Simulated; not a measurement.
## Ti4AlN3: input, output and frames of a trajectory

Theory: DFT PBE, scalar-relativistic, plane waves, PAW. Cutoff 420 eV, shifted (0.5, 0.5, 0.0 steps) 6×6×1 k-points, Fermi–Dirac smearing of 0.05 eV. The mesh is coarse. No spin polarisation.

16 atoms, starting at 1.03 times the perfect crystal's volume (space group P6_3/mmc); Langevin thermostat at 300 K (friction 0.02 fs⁻¹), fixed cell; 104 steps of 2 fs. The run is short and not equilibrated. The crystal has no gap, and so coarse a mesh can leave errors of tens of meV/atom and of a GPa or more.

The calculation finished and met its thresholds.

Time: 20 min on 4 threads of Intel(R) Xeon(R) Processor @ 2.50GHz (Skylake/Cascade Lake) (shared host), peak memory 0.93 GiB.

Command:
```bash
dft run input.yaml --threads 4 --pin off --max-ram 9216MiB --backend cpu --events-out ev --progress --plain --runs-dir out
```

Input:
```yaml
crystal:
  lattice:
    - [3.0226200284, 0.0, 0.0]
    - [-1.5113100142, 2.6176657306, 0.0]
    - [0.0, 0.0, 23.6972729873]
  atoms:
    - { symbol: Ti, position: [-0.0165839867, -0.0801967061, 0.1677810943] }
    - { symbol: Ti, position: [-0.0388058352, -0.0462168159, 0.665273531] }
    - { symbol: Ti, position: [0.0093956447, -0.0280255748, 0.3570380414] }
    - { symbol: Ti, position: [0.0842013011, 0.0874944283, 0.8645566501] }
    - { symbol: Ti, position: [0.4233552219, 0.7363857296, 0.0601939878] }
    - { symbol: Ti, position: [0.5547132141, 0.2557969873, 0.5620452353] }
    - { symbol: Ti, position: [0.3112995048, 0.6247180788, 0.4568190944] }
    - { symbol: Ti, position: [0.7104911478, 0.3731140509, 0.958328783] }
    - { symbol: Al, position: [0.3294711218, 0.6172460496, 0.2612795977] }
    - { symbol: Al, position: [0.7274401268, 0.2037853547, 0.7635979103] }
    - { symbol: "N", position: [0.0663181074, 0.0995961108, 0.0132014022] }
    - { symbol: "N", position: [-0.1216452657, -0.1093773519, 0.5144204953] }
    - { symbol: "N", position: [0.6715891705, 0.3259387222, 0.1245140829] }
    - { symbol: "N", position: [0.3392862059, 0.6540298264, 0.6203973489] }
    - { symbol: "N", position: [0.6736693887, 0.2714797998, 0.4046226603] }
    - { symbol: "N", position: [0.4341442738, 0.7752653487, 0.9070938595] }
basis:
  ecutwfc: 420
kpoints:
  mp_grid: { grid: [6, 6, 1], shift: [0.5, 0.5, 0.0] }
hamiltonian:
  xc: pbe
scf:
  occupations: { method: fermi_dirac, width: 0.05 }
  lower_state_search: "off"
  convergence: { dr2_threshold: 1.0e-07 }
output:
  forces: true
  stress: true
md:
  timestep: 2.0
  n_steps: 104
  ensemble: nvt_langevin
  temperature: 300.0
  initial_velocities: maxwell_boltzmann
  seed: 61477
  friction: 0.02
```

Output (its end):
```
...
  k-point 2: bands = ["-43.6097", "-43.6035", "-43.5747", "-43.5737", "-42.9429", "-42.9048", "-42.8765", "-42.8567", "-20.2270", "-20.1910", "-20.1749", "-20.1212", "-19.9426", "-19.9396", "-19.8993", "-19.8827", "-19.8703", "-19.8524", "-19.8205", "-19.8185", "-19.4434", "-19.4213", "-19.4107", "-19.3824", "-19.2450", "-19.2157", "-19.1800", "-19.1731", "-19.1629", "-19.1466", "-19.1298", "-19.0985", "-1.3218", "-1.2698", "-1.1303", "-1.1065", "-0.6543", "-0.4667", "6.7071", "6.8673", "7.5061", "7.5434", "8.2321", "8.3822", "8.8390", "8.8994", "8.9037", "8.9359", "9.0029", "9.0432", "9.3083", "9.3495", "9.6601", "9.7778", "9.9766", "10.1594", "10.2218", "10.3608", "11.5666", "11.6570", "11.9904", "12.0576", "12.8666", "12.9701", "13.1298", "13.2551", "14.8562", "15.0066", "15.0648", "15.1606", "15.4857", "15.6477", "15.6893", "15.7989", "15.9877", "16.0704", "16.1572", "16.1979", "16.2551", "16.3011", "16.3530", "16.3727"]
  k-point 17: bands = ["-43.6196", "-43.6115", "-43.5803", "-43.5801", "-42.9499", "-42.9113", "-42.8842", "-42.8630", "-20.1712", "-20.1323", "-20.1021", "-20.0881", "-20.0010", "-19.9659", "-19.8869", "-19.8718", "-19.8533", "-19.8513", "-19.8117", "-19.7967", "-19.4081", "-19.3854", "-19.3644", "-19.3401", "-19.2521", "-19.2106", "-19.1868", "-19.1573", "-19.1473", "-19.1268", "-19.1215", "-19.1011", "-1.3489", "-1.3172", "-1.2189", "-1.1784", "-0.8462", "-0.6701", "7.0629", "7.1986", "7.5386", "7.6362", "8.1501", "8.3251", "8.5954", "8.7536", "8.8849", "8.9600", "9.0592", "9.1302", "9.1791", "9.2749", "9.3760", "9.5297", "9.7640", "9.9264", "10.1378", "10.2982", "12.0571", "12.1496", "12.5199", "12.6027", "12.9590", "13.0839", "13.1677", "13.2919", "14.5468", "14.7857", "14.9209", "15.1650", "15.2360", "15.4200", "15.4625", "15.5884", "15.7387", "15.8830", "16.0295", "16.0867", "16.1281", "16.1899", "16.2568", "16.2984"]
--- MD trajectory: 104 steps, t = 0.0 → 208.0 fs ---
  final state: T = 289.5 K   F+E_penalty+E_count = -23399.18201699 eV   E_kin = 0.598705 eV
```

Frames along the run (Å, eV/Å; dE is the potential energy from the first frame):

```xyz
16
Lattice="3.023 0.000 0.000 -1.511 2.618 0.000 0.000 0.000 23.697" Properties=species:S:1:pos:R:3:forces:R:3 pbc="T T T" time_fs=0.00 dE_eV=0.0000 T_K=281
Ti    0.071   -0.210    3.976   -0.265    1.686    0.393
Ti   -0.047   -0.121   15.765    1.144    0.465    0.049
Ti    0.071   -0.073    8.461    0.205   -0.744   -0.030
Ti    0.122    0.229   20.488    0.465    0.186   -1.685
Ti    0.167    1.928    1.426   -0.846    0.238    2.233
Ti    1.290    0.670   13.319    0.697   -0.103    1.447
Ti   -0.003    1.635   10.825   -0.230   -0.818   -0.126
Ti    1.584    0.977   22.710    0.186    1.881    0.924
Al    0.063    1.616    6.192    0.025    0.018    0.314
Al    1.891    0.533   18.095   -0.951    0.594    0.165
N     0.050    0.261    0.313    0.815   -1.358   -0.687
N    -0.202   -0.286   12.190    1.212    1.501   -0.995
N     1.537    0.853    2.951    0.524   -1.031   -2.086
N     0.037    1.712   14.702   -1.346   -1.371   -0.711
N     1.626    0.711    9.588   -1.115    0.803    0.254
N     0.141    2.029   21.496   -0.519   -1.947    0.539
16
Lattice="3.023 0.000 0.000 -1.511 2.618 0.000 0.000 0.000 23.697" Properties=species:S:1:pos:R:3:forces:R:3 pbc="T T T" time_fs=18.00 dE_eV=-0.9303 T_K=541
Ti   -0.019   -0.128    4.010    0.344   -0.009   -1.367
Ti    0.051   -0.158   15.749    0.214   -0.828    0.316
Ti    0.091   -0.128    8.440   -0.421    0.065    0.287
Ti    0.124    0.215   20.454   -0.366   -0.504   -0.906
Ti    0.125    1.899    1.501   -0.003   -1.118    0.839
Ti    1.309    0.693   13.386    1.652   -0.303   -0.287
Ti   -0.031    1.686   10.805    0.211   -0.333    0.444
Ti    1.595    1.061   22.720   -0.064   -0.237    0.402
Al    0.057    1.578    6.168   -0.083    0.101    0.507
Al    1.955    0.515   18.069   -1.097    0.530    0.071
N     0.165    0.155    0.274   -0.820   -0.116    0.247
N    -0.060   -0.089   12.111   -0.321   -0.410   -0.228
N     1.538    0.765    2.811    0.159    1.425    0.208
N    -0.005    1.489   14.642   -0.744    1.488   -0.308
N     1.545    0.762    9.611   -0.080    0.164   -0.324
N     0.022    1.925   21.530    1.421    0.085    0.100
16
Lattice="3.023 0.000 0.000 -1.511 2.618 0.000 0.000 0.000 23.697" Properties=species:S:1:pos:R:3:forces:R:3 pbc="T T T" time_fs=38.00 dE_eV=-1.1731 T_K=496
Ti   -0.028   -0.048    3.935    0.691    0.229   -0.283
Ti    0.128   -0.275   15.746   -1.231    0.748    0.457
Ti    0.092   -0.170    8.436   -0.767    0.642    0.094
Ti    0.074    0.165   20.362    0.958   -0.937    0.192
Ti    0.107    1.791    1.587   -0.071    0.074   -0.753
Ti    1.382    0.732   13.430    0.720   -0.200   -1.574
Ti   -0.051    1.650   10.816    0.212    0.347   -0.040
Ti    1.610    1.113   22.717    0.587   -1.165    0.342
Al    0.044    1.573    6.204   -0.016    0.204   -0.162
Al    1.839    0.539   18.057   -0.766    0.435   -0.250
N     0.125    0.119    0.289   -0.221    0.042    0.089
N    -0.007   -0.037   12.066   -0.534   -0.775    0.443
N     1.593    0.887    2.726   -0.395   -0.106    0.880
N    -0.074    1.542   14.558    1.199   -0.026    0.520
N     1.483    0.791    9.572    0.627   -0.648    0.348
N     0.160    1.837   21.518   -0.990    1.135   -0.305
16
Lattice="3.023 0.000 0.000 -1.511 2.618 0.000 0.000 0.000 23.697" Properties=species:S:1:pos:R:3:forces:R:3 pbc="T T T" time_fs=56.00 dE_eV=-1.4194 T_K=371
Ti   -0.012    0.006    3.878    0.277    0.320    1.072
Ti    0.096   -0.286   15.752   -0.683    0.953   -0.230
Ti    0.052   -0.140    8.409    0.119   -0.135    1.123
Ti    0.084    0.110   20.298    0.223    0.135    0.247
Ti    0.069    1.710    1.596   -0.473    1.110   -0.880
Ti    1.477    0.770   13.395    0.023   -0.397   -0.481
Ti   -0.070    1.608   10.825    0.584   -0.187    0.238
Ti    1.671    1.100   22.708   -0.609   -0.384   -0.488
Al    0.082    1.608    6.241   -0.104    0.160   -0.706
Al    1.660    0.581   18.006   -0.207    0.352    0.009
N     0.045    0.129    0.269    0.469   -0.296    0.292
N    -0.077   -0.159   12.141    0.465    0.238   -0.645
N     1.527    0.932    2.795    0.256   -0.996   -0.330
N    -0.004    1.596   14.551    0.480   -0.583    0.724
N     1.574    0.702    9.612   -0.886    0.339   -0.360
N     0.107    1.946   21.441    0.066   -0.628    0.415
16
Lattice="3.023 0.000 0.000 -1.511 2.618 0.000 0.000 0.000 23.697" Properties=species:S:1:pos:R:3:forces:R:3 pbc="T T T" time_fs=76.00 dE_eV=-1.3761 T_K=382
Ti   -0.017    0.004    3.914   -0.005   -0.647    0.243
Ti    0.005   -0.226   15.721    0.439    0.092    0.270
Ti    0.045   -0.113    8.452   -0.386   -0.438   -0.616
Ti    0.051    0.076   20.228   -0.268    0.148    0.843
Ti    0.035    1.700    1.549   -0.281    0.241    0.094
Ti    1.500    0.728   13.332    0.386   -0.842    0.706
Ti   -0.098    1.536   10.825    0.764   -0.052   -0.597
Ti    1.695    1.066   22.683   -1.058   -0.429   -0.465
Al    0.092    1.656    6.191   -0.194    0.032   -0.051
Al    1.475    0.621   17.937    0.245    0.322    0.335
N     0.041    0.066    0.248    0.320    0.010    0.359
N    -0.016   -0.255   12.071   -0.302    0.862    0.135
N     1.482    0.798    2.827    0.513    0.813   -0.741
N     0.067    1.520   14.677   -0.961    0.310   -1.415
N     1.507    0.696    9.506    0.023    0.280    1.272
N     0.042    1.933   21.455    0.764   -0.703   -0.372
16
Lattice="3.023 0.000 0.000 -1.511 2.618 0.000 0.000 0.000 23.697" Properties=species:S:1:pos:R:3:forces:R:3 pbc="T T T" time_fs=94.00 dE_eV=-1.5342 T_K=421
Ti   -0.008   -0.084    3.954    0.057    0.157   -0.769
Ti   -0.061   -0.177   15.730    0.050   -0.441   -0.878
Ti    0.042   -0.110    8.432   -0.567   -0.077   -0.201
Ti    0.009    0.094   20.202    0.262   -0.535    0.824
Ti   -0.006    1.709    1.554    0.029    0.053   -0.061
Ti    1.473    0.638   13.311    0.320   -0.068    0.313
Ti   -0.097    1.511   10.802    0.828    0.500   -0.643
Ti    1.689    0.972   22.648   -0.528   -0.388   -0.212
Al    0.075    1.703    6.148   -0.209   -0.143    0.396
Al    1.312    0.654   17.929    0.643    0.349    0.199
N     0.034    0.027    0.262    0.298   -0.112   -0.100
N     0.027   -0.206   11.997   -0.929   -0.059    0.986
N     1.492    0.804    2.790    0.240    0.181   -0.029
N    -0.028    1.489   14.559   -0.268    0.703   -0.140
N     1.464    0.742    9.559    0.416   -0.392    0.152
N     0.133    1.799   21.389   -0.642    0.272    0.163
16
Lattice="3.023 0.000 0.000 -1.511 2.618 0.000 0.000 0.000 23.697" Properties=species:S:1:pos:R:3:forces:R:3 pbc="T T T" time_fs=114.00 dE_eV=-1.1870 T_K=258
Ti    0.032   -0.145    3.975    0.303    0.862   -1.220
Ti   -0.109   -0.183   15.681   -0.161    0.249   -0.389
Ti   -0.022   -0.139    8.428    0.454   -0.148   -0.031
Ti    0.020    0.084   20.216   -0.107   -1.093   -0.117
Ti    0.000    1.767    1.550    0.468    0.088   -0.755
Ti    1.476    0.562   13.334   -0.422    1.585   -0.649
Ti   -0.111    1.484   10.772    1.135    1.001    0.496
Ti    1.676    0.842   22.565   -0.863    0.340    0.671
Al    0.046    1.704    6.126   -0.089   -0.234    0.654
Al    1.260    0.666   17.934    0.675    0.344   -0.147
N     0.019    0.104    0.204    0.596   -0.901    0.249
N    -0.054   -0.128   12.067   -0.077   -1.115   -0.314
N     1.596    0.850    2.748   -0.823   -0.411    0.357
N    -0.115    1.583   14.464    0.467   -1.239    1.208
N     1.539    0.688    9.593   -1.441   -0.171   -0.500
N     0.088    1.720   21.333   -0.116    0.845    0.488
16
Lattice="3.023 0.000 0.000 -1.511 2.618 0.000 0.000 0.000 23.697" Properties=species:S:1:pos:R:3:forces:R:3 pbc="T T T" time_fs=132.00 dE_eV=-1.4443 T_K=405
Ti    0.049   -0.126    3.925   -0.191    0.583   -0.388
Ti   -0.162   -0.205   15.606    0.327   -0.032    1.178
Ti   -0.086   -0.217    8.482   -0.451   -0.287   -0.966
Ti    0.012    0.016   20.238   -0.314   -0.002   -0.047
Ti    0.069    1.808    1.521   -0.172   -0.465   -0.524
Ti    1.443    0.601   13.302   -0.604    0.472    0.363
Ti   -0.122    1.466   10.801   -0.247    0.234    0.059
Ti    1.664    0.792   22.566   -0.923    1.204    1.342
Al    0.033    1.698    6.179   -0.186   -0.264    0.070
Al    1.271    0.723   17.915    0.432    0.149    0.024
N     0.065    0.074    0.182    0.229   -0.627    0.463
N    -0.139   -0.222   12.103    0.445   -0.502   -0.821
N     1.541    0.833    2.763    0.293    0.098   -0.150
N    -0.123    1.521   14.562   -0.118   -0.050   -0.885
N     1.358    0.599    9.529    0.876    0.560    1.160
N     0.018    1.790   21.423    0.604   -1.071   -0.877
16
Lattice="3.023 0.000 0.000 -1.511 2.618 0.000 0.000 0.000 23.697" Properties=species:S:1:pos:R:3:forces:R:3 pbc="T T T" time_fs=152.00 dE_eV=-1.4060 T_K=393
Ti    0.004   -0.059    3.873   -0.240   -0.130   -0.090
Ti   -0.228   -0.238   15.593    0.328   -0.446    0.838
Ti   -0.136   -0.312    8.536   -0.066   -0.023   -0.479
Ti    0.015   -0.019   20.275   -0.277    0.185   -0.593
Ti    0.131    1.802    1.476   -0.470   -0.832    0.139
Ti    1.343    0.661   13.259    0.018   -1.140    0.769
Ti   -0.130    1.454   10.861   -0.176   -0.585   -0.923
Ti    1.610    0.867   22.639   -0.243   -0.039   -0.213
Al    0.002    1.692    6.155   -0.209   -0.220    0.242
Al    1.376    0.835   17.907    0.080   -0.227    0.243
N     0.144   -0.042    0.214   -0.579    0.521   -0.079
N    -0.121   -0.341   11.999   -0.390    0.943    1.149
N     1.487    0.816    2.731    0.938    0.557   -0.057
N    -0.203    1.428   14.541    0.102    1.243   -0.942
N     1.341    0.524    9.680    0.584    0.695   -0.684
N     0.001    1.769   21.356    0.598   -0.501    0.682
16
Lattice="3.023 0.000 0.000 -1.511 2.618 0.000 0.000 0.000 23.697" Properties=species:S:1:pos:R:3:forces:R:3 pbc="T T T" time_fs=170.00 dE_eV=-1.4266 T_K=340
Ti   -0.048   -0.014    3.837    0.748   -0.177    0.192
Ti   -0.290   -0.278   15.609    0.599    0.514   -0.253
Ti   -0.125   -0.343    8.528    0.351    0.657   -0.141
Ti    0.000   -0.006   20.276    0.039   -0.130   -0.246
Ti    0.153    1.797    1.461   -0.558   -0.590    0.433
Ti    1.234    0.659   13.266    0.870   -0.457    0.684
Ti   -0.150    1.408   10.861    0.357    0.622   -0.432
Ti    1.565    0.899   22.691    0.063   -0.458   -1.114
Al   -0.021    1.695    6.152   -0.133   -0.161    0.129
Al    1.521    0.879   17.885   -0.151   -0.317    0.497
N     0.095   -0.036    0.231   -0.023    0.711   -0.237
N    -0.149   -0.284   12.064   -0.621    0.034   -0.098
N     1.590    0.869    2.680   -0.463    0.224    0.125
N    -0.238    1.503   14.424   -0.423   -0.001    0.884
N     1.422    0.587    9.712   -0.699   -0.630   -1.083
N     0.023    1.736   21.376    0.044    0.157    0.660
16
Lattice="3.023 0.000 0.000 -1.511 2.618 0.000 0.000 0.000 23.697" Properties=species:S:1:pos:R:3:forces:R:3 pbc="T T T" time_fs=190.00 dE_eV=-1.3372 T_K=381
Ti   -0.027    0.015    3.807    0.895   -0.082    0.681
Ti   -0.377   -0.308   15.637    0.793    0.551    0.859
Ti   -0.122   -0.335    8.500   -0.217    0.010   -1.224
Ti   -0.027    0.038   20.290    0.251   -0.268    0.101
Ti    0.175    1.803    1.483   -0.502    0.067   -0.212
Ti    1.161    0.612   13.385    0.476    0.024   -1.208
Ti   -0.214    1.389   10.834   -0.011    0.539   -0.600
Ti    1.568    0.851   22.689    0.087    0.539   -0.664
Al   -0.075    1.676    6.208   -0.008   -0.163   -0.497
Al    1.585    0.843   17.950   -0.324   -0.082    0.301
N     0.095    0.083    0.247    0.013   -0.640   -0.327
N    -0.274   -0.236   12.056    0.043   -0.849    0.566
N     1.642    0.915    2.645   -0.841   -0.031    0.537
N    -0.318    1.478   14.545   -0.546   -0.158   -0.053
N     1.363    0.504    9.503   -0.048    0.564    1.658
N     0.022    1.759   21.439   -0.062   -0.020    0.083
16
Lattice="3.023 0.000 0.000 -1.511 2.618 0.000 0.000 0.000 23.697" Properties=species:S:1:pos:R:3:forces:R:3 pbc="T T T" time_fs=208.00 dE_eV=-1.4650 T_K=290
Ti    0.034    0.067    3.824   -0.046   -0.341    0.121
Ti   -0.407   -0.312   15.728    0.301   -0.185    0.452
Ti   -0.123   -0.326    8.435   -0.344    0.093    0.017
Ti   -0.078    0.047   20.316    0.805   -0.091   -0.369
Ti    0.157    1.822    1.463   -0.745   -0.218   -0.084
Ti    1.151    0.544   13.421   -0.271   -0.260   -1.092
Ti   -0.304    1.396   10.799    0.352   -0.014    0.278
Ti    1.626    0.843   22.639   -0.392    0.697    0.316
Al   -0.077    1.661    6.191   -0.006   -0.097   -0.488
Al    1.548    0.828   18.016   -0.365   -0.051    0.252
N     0.094    0.022    0.181    0.168    0.065    0.369
N    -0.356   -0.351   12.047    0.394    0.093    0.799
N     1.567    0.930    2.669    0.426    0.010    0.241
N    -0.403    1.386   14.642    0.442    0.705   -0.610
N     1.329    0.517    9.566   -0.323    0.311    0.138
N     0.040    1.799   21.460   -0.398   -0.717   -0.340
```